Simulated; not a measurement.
# NiS (P6_3/mmc): further runs, part 2 of 2

The steps go on from the part before.

**3. Single point, PBEsol, collinear spin, ferromagnetic start**

input.yaml

```yaml
crystal:
  lattice:
    - [3.425, 0.0, 0.0]
    - [-1.7125, 2.966137008, 0.0]
    - [0.0, 0.0, 5.34]
  atoms:
    - { symbol: Ni, position: [0.0, 0.0, 0.5], spin: 0.75 }
    - { symbol: Ni, position: [0.0, 0.0, 0.0], spin: 0.75 }
    - { symbol: S, position: [0.6666666667, 0.3333333333, 0.75] }
    - { symbol: S, position: [0.3333333333, 0.6666666667, 0.25] }
hamiltonian:
  xc: pbesol
  pseudopotentials: { kind: paw }
magnetization:
  spin_polarized: true
  initial_magnetization: 1.5
  spin_locking: { lock_magnetization: hard }
kpoints:
  mp_grid: { grid: [8, 8, 4] }
scf:
  occupations: { method: fermi_dirac, width: 0.05 }
  lower_state_search: "off"
output:
  forces: true
  stress: true
  eigenvalues: true
  write_density: true
  write_potential: true
  elf: true
  volumetric_format: npy
```

Potentials or basis: built-in PAW.

The run is started by

```sh
dft run input.yaml --threads 2 --pin off --max-ram 5632MiB --backend cpu --events-out ev --progress --plain --runs-dir out
```

Standard output:

```text
Warning: output.stress: scf.convergence.dr2_threshold = 1e-7 eV (the SCF's general default) is looser than the 4e-10 eV advised for a printed stress (1e-10 eV for each atom of the cell: 4). What an SCF threshold leaves in a stress goes as its square root, and in the free energy as the threshold itself, and one threshold admits the most on a small cell: of the crystals measured, under no hybrid functional and no lock of the moments, on runs that ended without the residual-converged pass, on stresses that held no estimate of that error, the worst erred by over 100 MPa in a component at 1e-7 eV an atom and by under 5 at 1e-10. Set scf.convergence.dr2_threshold to 4e-10 eV or tighter. The threshold is an SCF's pass mark: one that does not reach it within its budget of iterations ends unconverged, or closes short of it on a stop that the run arms, and scf.convergence.dr2_threshold's page says what that costs each kind of run
Warning: RAYON_NUM_THREADS=2 ignored (pool sized by the plan → 2); use --threads N
Engine: dft, x86_64-unknown-linux-gnu
Pseudopotentials: kind: paw
Pseudopotential: Ni, paw, valence charge 18, recommended cutoff 420 eV (normal), Ni.paw
Pseudopotential: S, paw, valence charge 6, recommended cutoff 420 eV (normal), S.paw
Functional definition: PBEsol
  exchange = pbesol_x
  correlation = pbesol_c
Crystal: 4 atoms, lattice volume = 54.249 Å³
Basis set: ecut = 420 eV, 1085 PW (Γ), exchange–correlation on 48×48×72 points (8 copies of the dense FFT grid, shifted against one another)
Bands: 30, of which v1, the nominal top of the filled ones, is band 24 counted from 1 (23 counted from 0)
Symmetry: 24 space group operations
Space group: P63/mmc (ITA 194), of the structure as read, at distance tolerance 3.8e-5 Å
Magnetic group: BNS 194.263 (UNI 1493), of the structure as read, at distance tolerance 3.8e-5 Å
k-points: 30 of 256
Non-local potential: Ni, projectors of the file, l = 0: 3, l = 1: 2, l = 2: 3, l = 3: 1
Non-local potential: S, projectors of the file, l = 0: 2, l = 1: 2, l = 2: 2
PAW form: soft (Blöchl's): semilocal exchange-correlation on the pseudo side does not see the compensation charge
PAW frozen core: Ni, regenerated for the run's functional, and the local potential with it (the file was generated under x = pbe(κ = 0.804, μ = 0.2195149727645171), c = pbe(β = 0.06672455060314922))
PAW frozen core: S, regenerated for the run's functional, and the local potential with it (the file was generated under x = pbe(κ = 0.804, μ = 0.2195149727645171), c = pbe(β = 0.06672455060314922))
PAW one-centre angular grid: Ni, 590 points (default); XC on 64 Gauss nodes
PAW one-centre angular grid: S, 110 points (default); XC on 64 Gauss nodes
Initial density: superposition of atomic densities (chi_scale 0.1, normalization cell)
Starting moments: Σ|m| = 1.5 μB on 2 of 4 sites
Initial wavefunctions: pseudopotential atomic-orbital guess
Functional: x = pbesol(κ = 0.804, μ = 0.12345679012345678), c = pbesol(β = 0.046)
SCF iter   1: F=—  HF=-13381.917363 eV  |F-HF|=—  |Δ(HF+E_count)|=         —  Δρ=8.87e-2 (↑4.67e-2 ↓8.87e-2)  dr2=7.91e0  dr2_m=2.43e-1  M=1.500 μB ∫|m|=1.500 μB  β_m=0.30  ethr=3.10e-3  ⟨swp⟩=5.2  Hψ=6932  notcnv=0
preconditioner: auto → Kerker (q_TF=auto, 2.673 Å⁻¹)  [metal: Δε(μ)=0.050 eV  Ē_g=8.520 eV  σ=0.050 eV  W_gap=0.24  n_scr=22 (ndim 8)  ℏωp=28.5 eV  f_vac=0.000  D(μ)=2.29/eV (n_scr^D=22)]
spin=Collinear: Kerker preconditioning applied to the charge; magnetization (m = ρ↑ − ρ↓) channel mixes plain (no charge-response kernel on spin).
SCF iter   2: F=—  HF=-13381.169861 eV  |F-HF|=—  |Δ(HF+E_count)|=   7.48e-1  Δρ=2.54e-2 (↑1.98e-2 ↓2.54e-2)  dr2=3.27e-1  dr2_m=3.42e-2  M=1.500 μB ∫|m|=1.500 μB  β_m=0.29  ethr=3.10e-3  ⟨swp⟩=3.7  Hψ=4137  notcnv=0  defer=34
SCF iter   3: F=—  HF=-13381.057464 eV  |F-HF|=—  |Δ(HF+E_count)|=   1.12e-1  Δρ=2.13e-2 (↑9.65e-3 ↓2.13e-2)  dr2=3.88e-1  dr2_m=2.77e-2  M=1.500 μB ∫|m|=1.500 μB  β_m=0.48  ethr=6.81e-4  ⟨swp⟩=2.3  Hψ=3369  notcnv=0  defer=20
SCF iter   4: F=—  HF=-13380.962926 eV  |F-HF|=—  |Δ(HF+E_count)|=   9.45e-2  Δρ=6.41e-3 (↑4.84e-3 ↓6.41e-3)  dr2=4.33e-2  dr2_m=7.22e-4  M=1.500 μB ∫|m|=1.501 μB  β_m=0.74  ethr=6.81e-4  ⟨swp⟩=2.3  Hψ=2628  notcnv=0  defer=20
SCF iter   5: F=—  HF=-13380.962218 eV  |F-HF|=—  |Δ(HF+E_count)|=   7.08e-4  Δρ=2.25e-3 (↑1.32e-3 ↓2.25e-3)  dr2=5.22e-3  dr2_m=2.45e-4  M=1.500 μB ∫|m|=1.501 μB  β_m=0.73  ethr=9.02e-5  ⟨swp⟩=3.0  Hψ=3382  notcnv=0  defer=19
SCF iter   6: F=—  HF=-13380.961584 eV  |F-HF|=—  |Δ(HF+E_count)|=   6.34e-4  Δρ=1.16e-3 (↑1.16e-3 ↓1.02e-3)  dr2=2.09e-3  dr2_m=4.23e-5  M=1.500 μB ∫|m|=1.501 μB  β_m=0.86  ethr=1.09e-5  ⟨swp⟩=2.5  Hψ=2801  notcnv=0  defer=19
SCF iter   7: F=—  HF=-13380.961601 eV  |F-HF|=—  |Δ(HF+E_count)|=   1.71e-5  Δρ=3.40e-4 (↑3.40e-4 ↓2.84e-4)  dr2=1.54e-4  dr2_m=1.89e-6  M=1.500 μB ∫|m|=1.501 μB  β_m=0.91  ethr=4.36e-6  ⟨swp⟩=1.0  Hψ=1781  notcnv=0  defer=19
SCF iter   8: F=—  HF=-13380.961596 eV  |F-HF|=—  |Δ(HF+E_count)|=   5.28e-6  Δρ=5.57e-5 (↑3.05e-5 ↓5.57e-5)  dr2=2.02e-6  dr2_m=1.29e-7  M=1.500 μB ∫|m|=1.501 μB  β_m=0.94  ethr=3.21e-7  ⟨swp⟩=2.4  Hψ=2521  notcnv=0  defer=19
SCF iter   9: F=—  HF=-13380.961601 eV  |F-HF|=—  |Δ(HF+E_count)|=   5.85e-6  Δρ=1.47e-5 (↑1.10e-5 ↓1.47e-5)  dr2=2.83e-7  dr2_m=3.50e-9  M=1.500 μB ∫|m|=1.501 μB  β_m=0.97  ethr=4.22e-9  ⟨swp⟩=2.2  Hψ=2774  notcnv=0  defer=19
SCF iter  10: F=-13380.961601 eV  HF=-13380.961601 eV  |F-HF|=2.75e-9  |Δ(HF+E_count)|=   2.38e-8  Δρ=2.77e-6 (↑1.69e-6 ↓2.77e-6)  dr2=8.50e-9  dr2_m=2.51e-10  M=1.500 μB ∫|m|=1.501 μB  ethr=2.08e-10  ⟨swp⟩=8.3  Hψ=10847  notcnv=0
SCF 1 converged in 10 iterations: F = -13380.961601 eV  dr2 = 8.50e-9
SCF converged after 10 iterations
Stability checked in part: among states of this total moment the steps that led to this state did not find it unstable. No probe was made; neither looks for a lower state of another moment (fixed_total_moment; see scf.lower_state_search)
Magnetization: 1.5000 μB (24.7500 up, 23.2500 down)
Absolute magnetization: 1.5008 μB (∫|ρ↑−ρ↓|, with the PAW one-centre terms)
Spin contamination: 0.0065 ħ² per cell (⟨S²⟩ above its minimum at these occupations)
Per-site moments (μB) at R_I (Å): [(0.5486310620162316, 0.9841763609148467), (0.5486310620162305, 0.9841763609148467), (0.14849614468320382, 0.9841763609148467), (0.14849614468320393, 0.9841763609148467)]
Free energy (F): -13380.961601 eV
Harris-Foulkes:  -13380.961601 eV  (|F-HF|=2.75e-9)
Internal energy: -13380.934324 eV  (E = F + TS)
E sigma→0 (E₀):  -13380.947963 eV
Entropy (-TS):   -0.027278 eV (-6.819 meV/atom)
Fermi energy:    12.822486 (↑ 13.043879, ↓ 12.601093) eV
--- Per-component energies (eV) ---
  E_band       = -700.316603
  E_kinetic    = 778.794899
  E_local      = -8972.267371  (includes V_loc(G=0)·N_el)
  E_nonlocal   = 1342.150510
  E_hartree    = 3807.457088
  E_xc         = -359.805878
  E_vxc        = -391.712159  (∫ρ·V_xc dr)
  E_paw        = -4366.755920  (= ΣΔE_a)
  E_vpaw       = -1072.190246  (= ΣTr[D̂ρ^β])
  E_aug_tail   = 0.000897  (compensation charges beyond the density's cutoff)
  E_ewald      = -5611.027025
  E_core_change = 0.518476  (= ΣΔE_core)
  E_smearing   = -0.027278  (= −TS)
  E_closure    = -0.000000  (closes the sum)
  Σ components = -13380.961601   (vs F -13380.961601, Δ=0.00e0)
--- Forces (eV/Å), atoms counted from 1 ---
  atom   1  Ni     0.00000000     0.00000000     0.00000000
  atom   2  Ni    -0.00000000     0.00000000     0.00000000
  atom   3  S      0.00000000    -0.00000000    -0.00000000
  atom   4  S      0.00000000     0.00000000     0.00000000
  max |Σ_I F_I| component: 6.56e-31 eV/Å
--- Stress (GPa, compression-positive) ---
       -5.807126      -0.000000      -0.000000
       -0.000000      -5.807126      -0.000000
       -0.000000      -0.000000     -10.110763
  P = ⅓ Tr σ = -7.2417 GPa (-72.417 kbar)
--- Band table (eV; the first three rows and the last of 60) ---
  k-point 0 ↑: bands = ["-90.5886", "-90.5842", "-51.2044", "-51.1497", "-51.1216", "-51.1216", "-51.1166", "-51.1166", "-2.9279", "-0.6429", "5.0347", "7.9080", "7.9080", "9.4965", "10.1742", "10.1742", "10.2057", "10.2057", "11.0595", "11.0595", "11.2854", "11.2854", "11.8870", "12.1579", "14.1334", "14.1334", "16.4079", "17.0318", "19.5033", "19.5033"]
  k-point 1 ↑: bands = ["-90.5880", "-90.5849", "-51.1964", "-51.1577", "-51.1208", "-51.1208", "-51.1173", "-51.1173", "-2.6894", "-1.1378", "5.8971", "8.1007", "8.1007", "9.3053", "9.5077", "9.5077", "10.2823", "10.2823", "10.8615", "10.8615", "11.1198", "11.7751", "12.1436", "12.1436", "13.8995", "13.8995", "16.9399", "17.8876", "19.6139", "19.6139"]
  k-point 2 ↑: bands = ["-90.5864", "-90.5864", "-51.1771", "-51.1771", "-51.1191", "-51.1191", "-51.1191", "-51.1191", "-2.0228", "-2.0228", "7.7697", "7.7697", "8.6594", "8.6594", "8.6594", "8.6594", "10.5578", "10.5578", "10.5578", "10.5578", "11.0992", "11.0992", "13.1954", "13.1954", "13.1954", "13.1954", "18.0190", "18.0190", "20.1569", "20.1569"]
  k-point 29 ↓: bands = ["-89.9230", "-89.9230", "-50.5068", "-50.5068", "-50.4879", "-50.4879", "-50.4869", "-50.4869", "-0.3535", "-0.3535", "6.1650", "6.1650", "7.2193", "7.2193", "8.8274", "8.8274", "10.9778", "10.9778", "11.2719", "11.2719", "11.6459", "11.6459", "12.0015", "12.0015", "14.3749", "14.3749", "17.9434", "17.9434", "19.4735", "19.4735"]
```

Run time: 1.2 s. Hardware: 2 threads of AMD EPYC 9R45 (Zen 5), shared host; peak memory 0.44 GiB.

What came out:

```
Free energy     : -13380.9616 eV
Pressure        : -7.2 GPa
Net moment      : 1.50 μB per cell
Absolute moment : 1.50 μB per cell
Site moments    : Ni +0.55; S +0.15 μB
```

Caveat: the total moment is fixed, so each spin has its own Fermi level; the PAW data sets come from PBE, with cores solved anew for the run's functional, which leaves a small shift of forces and pressure; the thresholds are loose for stress.

**4. Single point, PBEsol, collinear spin, ferromagnetic start**

input.yaml: that of step 3 with these lines changed.

```diff
@@ -6,4 +6,4 @@
   atoms:
-    - { symbol: Ni, position: [0.0, 0.0, 0.5], spin: 0.75 }
-    - { symbol: Ni, position: [0.0, 0.0, 0.0], spin: 0.75 }
+    - { symbol: Ni, position: [0.0, 0.0, 0.5], spin: 1.0 }
+    - { symbol: Ni, position: [0.0, 0.0, 0.0], spin: 1.0 }
     - { symbol: S, position: [0.6666666667, 0.3333333333, 0.75] }
@@ -15,3 +15,3 @@
   spin_polarized: true
-  initial_magnetization: 1.5
+  initial_magnetization: 2.0
   spin_locking: { lock_magnetization: hard }
```

The run is started by

```sh
dft run input.yaml --threads 2 --pin off --max-ram 5632MiB --backend cpu --events-out ev --progress --plain --runs-dir out
```

It took 1.3 s on 2 threads of AMD EPYC 9R45 (Zen 5), shared host; peak memory 0.43 GiB.

It converged, with:

```
Free energy     : -13380.8275 eV
Pressure        : -6.2 GPa
Net moment      : 2.00 μB per cell
Absolute moment : 2.00 μB per cell
Site moments    : Ni +0.72; S +0.21 μB
```

Stress tensor (GPa, compression positive):
```
-4.92  0.00  0.00
 0.00 -4.92  0.00
 0.00  0.00 -8.75
```

Caveat: the total moment is fixed, so each spin has its own Fermi level; the PAW data sets come from PBE, with cores solved anew for the run's functional, which leaves a small shift of forces and pressure; the thresholds are loose for stress.

**5. Overview**

| fixed moment (μB) | pressure (GPa) | moment (μB) |
| --- | --- | --- |
| 1.0 | -7.9 | 1.00 |
| 1.5 | -7.2 | 1.50 |
| 2.0 | -6.2 | 2.00 |

Alike in all rows: task single point; level PBEsol; potentials or basis built-in PAW; spin collinear, ferromagnetic start; cell as given; k mesh 8 × 8 × 4; cutoff (eV) 420; smearing fermi-dirac 0.05 eV.

Caveats: the total moment is fixed, so each spin has its own Fermi level; the PAW data sets come from PBE, with cores solved anew for the run's functional, which leaves a small shift of forces and pressure; the thresholds are loose for stress.

Total energies depend on the potentials used, so only differences within one code and one set of settings carry meaning.
